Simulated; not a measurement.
# HgSe (P3_221): exact exchange against the cheap answer

The task here is to estimate one member of a computed series from the others.

Computed with an electronic-structure code (DFT at several levels, plane waves, PAW, unless a step's input says otherwise).

2 further runs of the same task are left out: 2 set aside as unsound or not needed. Runs told in other sessions of the task aren't counted.

**The system as given**

Symmetry: P3_221, No. 154, trigonal system. The conventional cell has a = 4.426 Å, b = 4.426 Å, c = 9.884 Å, α = 90.00°, β = 90.00°, γ = 120.00°. Around Hg (site symmetry 2) lie 2 Se at 2.54 Å. Se (site symmetry 2) has 2 Hg at 2.54 Å in its first shell of neighbours.

Structure file:

```cif
data_structure
_symmetry_space_group_name_H-M 'P 1'
_symmetry_Int_Tables_number 1
_cell_length_a 4.4255
_cell_length_b 4.4255
_cell_length_c 9.8845
_cell_angle_alpha 90.000
_cell_angle_beta 90.000
_cell_angle_gamma 120.000
_cell_volume 167.65
loop_
_atom_site_label
_atom_site_type_symbol
_atom_site_fract_x
_atom_site_fract_y
_atom_site_fract_z
_atom_site_occupancy
Hg1 Hg 0.00000 0.70917 0.33333 1
Hg2 Hg 0.29083 0.29083 0.00000 1
Hg3 Hg 0.70917 0.00000 0.66667 1
Se1 Se 0.00000 0.50061 0.83333 1
Se2 Se 0.49939 0.49939 0.50000 1
Se3 Se 0.50061 0.00000 0.16667 1
```

An earlier run on this cell at PBE gave 0.70 GPa at 27.942 Å³/atom (6×6×4 mesh), gap on the mesh 0.90 eV.

The cell stays fixed from here on.

Levels to run, all on a 4×4×2 mesh: PBE; PBE0 form (fraction 1/ε∞); r²SCAN50; PBE0 form (fraction 0.1). Hardware: 4 threads of Arm Neoverse V1, shared host.

Set-up of the first run:

Input file input.yaml:

```yaml
crystal:
  lattice:
    - [4.4255169808, 0.0, 0.0]
    - [-2.2127584904, 3.8326101302, 0.0]
    - [0.0, 0.0, 9.8844596645]
  atoms:
    - { symbol: Hg, position: [0.0, 0.7091652347, 0.3333333333] }
    - { symbol: Hg, position: [0.2908347653, 0.2908347653, 0.0] }
    - { symbol: Hg, position: [0.7091652347, 0.0, 0.6666666667] }
    - { symbol: Se, position: [0.0, 0.5006067591, 0.8333333333] }
    - { symbol: Se, position: [0.4993932409, 0.4993932409, 0.5] }
    - { symbol: Se, position: [0.5006067591, 0.0, 0.1666666667] }
basis:
  ecutwfc: 420
  ecutrho_ratio: 4
kpoints:
  mp_grid: { grid: [4, 4, 2] }
hamiltonian:
  xc: pbe
scf:
  occupations: { method: gaussian, width: 0.05 }
output:
  forces: true
  stress: true
  eigenvalues: true
  populations: true
  write_density: true
  write_potential: true
  elf: true
  volumetric_format: npy
```

Started as:

```sh
dft run input.yaml --threads 4 --pin off --max-ram 8192MiB --backend cpu --events-out ev --progress --plain --runs-dir out
```

Steps of the session up to this table: PBE; PBE0 form (fraction 1/ε∞); r²SCAN50; PBE0 form (fraction 0.1).

One table of the session follows, with a row left open; its other results are not shown here.

```
                    level  gap on the mesh (eV)  pressure (GPa)
                      PBE                  0.90             0.8
PBE0 form (fraction 1/ε∞)                  1.37             0.1
                 r²SCAN50                  3.69            -2.8
 PBE0 form (fraction 0.1)                     ?               ?
```

**Question.** Estimate the row for PBE0 form (fraction 0.1).

**Answer.** gap on the mesh (eV): 1.39; pressure (GPa): 0.0. In the column «gap on the mesh (eV)» it lies between PBE0 form (fraction 1/ε∞) (1.37) and r²SCAN50 (3.69).

To keep in mind: Gaps are over this coarse mesh alone, and total energies of different levels can't be compared. The program warned that the SCF threshold is loose for the stress of this hybrid run. Warnings in the runs' records: stress scf threshold loose, stress exchange threshold loose.

Time and hardware: 5 timed runs behind this (inputs of 6 atoms) needed 3 s to 5.2 min of wall time each (median 43 s), on 4 threads of Arm Neoverse V1. Of these: PBE single point, 3 s; PBE fixed-volume relaxation, 42 s; r2SCAN50 single point, 90 s. Each time covers all that its run computed. The machines were shared, and the program was a development build.
